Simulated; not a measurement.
Runs of the program on YS. The structure is cubic, space group Fm-3m (No. 225). The conventional cell has a = 5.487 Å, b = 5.487 Å, c = 5.487 Å, α = 90.00°, β = 90.00°, γ = 90.00°. Around Y (site symmetry m-3m) lie 6 S at 2.74 Å. Around S (site symmetry m-3m) lie 6 Y at 2.74 Å.

```csv
level,U,hubbard projectors,double counting,gap on the mesh (eV),pressure (GPa),relaxed volume (Å³/atom)
PBEsol+U,Y d U = 4 eV,ortho-atomic (the default),fll (the default),none,0.0,(a)
PBEsol+U,Y d U = 8 eV,ortho-atomic (the default),fll (the default),none,0.0,24.47
PBEsol+U,Y d U = 6 eV,ortho-atomic (the default),fll (the default),none,0.0,22.36
PBEsol+U,Y d U = 2 eV,ortho-atomic (the default),fll (the default),none,0.0,20.89
PBEsol+U,Y d U = 1 eV,ortho-atomic (the default),fll (the default),none,0.0,20.62
PBEsol+U,Y d U = 3 eV,ortho-atomic (the default),fll (the default),none,0.0,21.18
PBEsol,-,-,-,none,0.0,(b)
PBEsol+U,Y d U = 5 eV,ortho-atomic (the default),fll (the default),none,0.0,21.89
```

Alike in all rows: task relaxation of cell and atoms; potentials or basis built-in PAW; no spin polarisation; cell relaxed; k mesh 8 × 8 × 8; cutoff (eV) 420; smearing fermi-dirac 0.05 eV.

Fill in the values left out.

(a) 21.50; (b) 20.37.

Caveats: the plane-wave basis is chosen anew once the cell has moved, so the energies of steps on either side of that aren't comparable; the PAW data sets come from PBE, with cores solved anew for the run's functional, which leaves a small shift of forces and pressure; U without spin polarisation on a metal has little footing (some runs); the volume moved by over 15 % (some runs).

A k mesh can miss the band edges, and the runs leave out spin-orbit coupling on Y.

A gap of «none» marks a metal or a gap under the smearing width.

Wall times with 2 atoms in the input: PBEsol cell relaxation, 2.5 s; PBEsol+U cell relaxation (7 runs), 3.2 to 4.7 s each. They ran on 2 threads of Arm Neoverse V2. Launch command: `dft run input.yaml --threads 2 --pin off --max-ram 5632MiB --backend cpu --events-out ev --progress --plain --runs-dir out`. Each time covers all that its run computed. The hosts were shared, so the times are rough. The program was a development build.
